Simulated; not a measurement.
TiZnSiO₅: do the settings matter for the field gradients?

This input was run with an electronic-structure code:

```yaml
crystal:
  lattice:
    - [5.4476808178, 0.0, 0.0]
    - [-0.6627391969, 5.4079150422, 0.0]
    - [-2.1299567332, -2.4474768042, 6.634782]
  atoms:
    - { symbol: Ti, position: [0.505322, 0.990898, 0.491048] }
    - { symbol: Ti, position: [0.491271, 0.008458, 0.990235] }
    - { symbol: Zn, position: [0.084893, 0.177668, 0.644782] }
    - { symbol: Zn, position: [0.663346, 0.58313, 0.137253] }
    - { symbol: Si, position: [0.866445, 0.676254, 0.767874] }
    - { symbol: Si, position: [0.172066, 0.364561, 0.272783] }
    - { symbol: O, position: [0.696085, 0.738932, 0.922085] }
    - { symbol: O, position: [0.813501, 0.867711, 0.630772] }
    - { symbol: O, position: [0.355098, 0.308045, 0.12818] }
    - { symbol: O, position: [0.225842, 0.182695, 0.417743] }
    - { symbol: O, position: [0.268669, 0.674867, 0.41711] }
    - { symbol: O, position: [0.858364, 0.306879, 0.142447] }
    - { symbol: O, position: [0.797341, 0.362964, 0.633535] }
    - { symbol: O, position: [0.180774, 0.756777, 0.901801] }
    - { symbol: O, position: [0.593154, 0.924178, 0.264558] }
    - { symbol: O, position: [0.428813, 0.111446, 0.770821] }
kpoints:
  mp_grid: { grid: [4, 4, 3] }
scf:
  occupations: { method: fermi_dirac, width: 0.02 }
hamiltonian:
  xc: rpbe
  pseudopotentials: { kind: paw }
output:
  forces: true
  stress: true
  populations: true
  efg:
    quadrupole_moments_barn: { Ti: 0.247, Zn: 0.122, O: -0.02558 }
    contact_densities: true
```

It converged. Of its output the block on the nuclei alone is shown, without the SCF iterations, energies, forces and stress (one atom of each set, the first 14 sets):

```
--- PAW observables at the nuclei: V_zz in 10²¹ V/m², potentials from the cell's mean, atoms counted from 1 ---
  atom   1  Ti V_zz =    -1.901060   η = 0.1600   by run symmetry: allowed   C_q = -11.3540 MHz
            electrostatic potential = -2524.187813 V   contact ρ = 56832.384705 e/Å³
  atom   2  Ti V_zz =    -2.209949   η = 0.2340   by run symmetry: allowed   C_q = -13.1988 MHz
            electrostatic potential = -2524.177693 V   contact ρ = 56832.399502 e/Å³
  atom   3  Zn V_zz =    +9.214410   η = 0.7799   by run symmetry: allowed   C_q = +27.1820 MHz
            electrostatic potential = -3942.230668 V   contact ρ = 166684.265685 e/Å³
  atom   4  Zn V_zz =    +9.541657   η = 0.7677   by run symmetry: allowed   C_q = +28.1474 MHz
            electrostatic potential = -3942.201064 V   contact ρ = 166684.325438 e/Å³
  atom   5  Si V_zz =    -1.168615   η = 0.2233   by run symmetry: allowed
            electrostatic potential = -1357.507978 V   contact ρ = 12816.022023 e/Å³
  atom   6  Si V_zz =    -0.941565   η = 0.2519   by run symmetry: allowed
            electrostatic potential = -1357.511570 V   contact ρ = 12815.996818 e/Å³
  atom   7  O  V_zz =    +6.171654   η = 0.9203   by run symmetry: allowed   C_q = -3.8173 MHz
            electrostatic potential = -621.619533 V   contact ρ = 2159.767009 e/Å³
  atom   8  O  V_zz =    +6.177477   η = 0.9346   by run symmetry: allowed   C_q = -3.8209 MHz
            electrostatic potential = -621.731956 V   contact ρ = 2159.742706 e/Å³
  atom   9  O  V_zz =    +6.224066   η = 0.9305   by run symmetry: allowed   C_q = -3.8497 MHz
            electrostatic potential = -621.746810 V   contact ρ = 2159.797507 e/Å³
  atom  10  O  V_zz =    +6.010223   η = 0.9282   by run symmetry: allowed   C_q = -3.7175 MHz
            electrostatic potential = -621.631551 V   contact ρ = 2159.769814 e/Å³
  atom  11  O  V_zz =    +5.734272   η = 0.2699   by run symmetry: allowed   C_q = -3.5468 MHz
            electrostatic potential = -622.025525 V   contact ρ = 2160.457183 e/Å³
  atom  12  O  V_zz =    -7.238114   η = 0.8600   by run symmetry: allowed   C_q = +4.4769 MHz
            electrostatic potential = -621.817148 V   contact ρ = 2159.606347 e/Å³
  atom  13  O  V_zz =    -7.072478   η = 0.8013   by run symmetry: allowed   C_q = +4.3745 MHz
            electrostatic potential = -621.830226 V   contact ρ = 2159.715782 e/Å³
  atom  14  O  V_zz =    +5.707357   η = 0.3481   by run symmetry: allowed   C_q = -3.5301 MHz
            electrostatic potential = -622.023393 V   contact ρ = 2160.494591 e/Å³
```

Question: Can these gradients be trusted, and how do they compare with a run on standard settings?

Answer: Yes, as results of these settings. Against the standard input the change is `hamiltonian.xc`: pbe → rpbe. A site carries the number of its first atom; V_zz in 10²¹ V/m².

| site | atom | V_zz standard | η standard | V_zz here | η here |
| --- | --- | --- | --- | --- | --- |
| Ti1 | 1 | -1.93 | 0.18 | -1.90 | 0.16 |
| Ti2 | 2 | -2.23 | 0.25 | -2.21 | 0.23 |
| Zn3 | 3 | 9.16 | 0.77 | 9.21 | 0.78 |
| Zn4 | 4 | 9.48 | 0.76 | 9.54 | 0.77 |
| Si5 | 5 | -1.16 | 0.22 | -1.17 | 0.22 |
| Si6 | 6 | -0.93 | 0.25 | -0.94 | 0.25 |
| O7 | 7 | 6.06 | 0.92 | 6.17 | 0.92 |
| O11 | 11 | 5.56 | 0.29 | 5.73 | 0.27 |
| O13 | 13 | -7.01 | 0.79 | -7.07 | 0.80 |
| O14 | 14 | 5.54 | 0.36 | 5.71 | 0.35 |
| O15 | 15 | -3.56 | 0.99 | -3.65 | 0.90 |
| O16 | 16 | -3.59 | 0.93 | -3.66 | 0.85 |

The largest change of V_zz is on O11, from 5.56 to 5.73. In per cent, |V_zz| changes by -2 to -1 on Ti, +1 on Zn, +1 on Si, +1 to +3 on O (all sites that start above 0.5). The table leaves out 4 of the 16 sites, with |V_zz| up to 7.24; their tensors move by 0.15 at most along any direction. The statements above cover all sites. Its pressure is 3 GPa, against -1 GPa in the reference run. SCF iterations: 9 and 10.

Time and hardware: of two timed runs behind this (inputs of 16 atoms), the shorter took 65 s of wall time and the longer 70 s, on one thread of Arm Neoverse V1. Launch command: `dft run input.yaml --threads 1 --pin off --max-ram 2560MiB --backend cpu --events-out ev --progress --plain --runs-dir out`. The hosts were shared, so the times are rough. The program was a development build.
